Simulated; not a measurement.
The system is P.

```
CELL_PARAMETERS angstrom
1.64774 -5.46504 0.00000
1.64774 5.46504 0.00000
0.00000 0.00000 4.54364
ATOMIC_POSITIONS crystal
P 0.90414 0.09586 0.58882
P 0.09586 0.90414 0.41118
P 0.59586 0.40414 0.08882
P 0.40414 0.59586 0.91118
```

| Quantity | Value |
| --- | --- |
| Program | unnamed code |
| Task | relaxation of cell and atoms |
| Functional | RPBE |
| Dispersion | D4 |
| Potentials or basis | built-in PAW |
| Cutoff | 420 eV (not typed: the program's choice for these potentials) |
| k mesh | 8 × 8 × 6 |
| Occupations | fermi-dirac, width 0.05 eV |
| Spin | no spin polarisation |

At the start: volume 20.46 Å³/atom.

**Question.** How do energy, volume and symmetry change on relaxing?

**Answer.** It ends after 10 steps and the volume is 15.45 Å³/atom (-24.5 %); space group Cmce (No. 64, to 0.05 Å).

The path:
| step | energy change (eV) | largest force (eV/Å) | volume (Å³) |
| --- | --- | --- | --- |
| 1 | 0.0000 | 0.4463 | 81.83 |
| 2 | -0.2314 | 0.1293 | 71.99 |
| 3 | -0.3699 | 0.1718 | 66.11 |
| 4 | -0.4204 | 0.1592 | 62.27 |
| 5 | -0.4252 | 0.5058 | 61.24 |
| 6 | -0.4441 | 0.3033 | 61.52 |
| 7 | -0.4561 | 0.0543 | 62.38 |
| 8 | -0.4567 | 0.0612 | 61.38 |
| 9 | -0.4576 | 0.0014 | 61.79 |
| 10 | -0.4567 | 0.0016 | 61.79 |

Final structure:
```
P
1.0
     1.67465   -4.91876    0.00000
     1.67465    4.91876    0.00000
     0.00000    0.00000    3.75089
P
4
Direct
  0.88798 0.11202 0.55271
  0.11202 0.88798 0.44729
  0.61202 0.38798 0.05271
  0.38798 0.61202 0.94729
```

Caveat: the volume moved by over 15 %; the plane-wave basis is chosen anew once the cell has moved, so the energies of steps on either side of that aren't comparable; the PAW data sets come from PBE, with cores solved anew for the run's functional, which leaves a small shift of forces and pressure.

Timing: the RPBE+D4 cell relaxation behind this (4 atoms in its input) took 47 s of wall time on 2 threads of Intel Xeon at 2.5 GHz (Skylake/Cascade Lake), with a peak memory of 0.44 GiB. Command: `dft run input.yaml --threads 2 --pin off --max-ram 5632MiB --backend cpu --events-out ev --progress --plain --runs-dir out`. The host was shared with other jobs. The program was a development build.
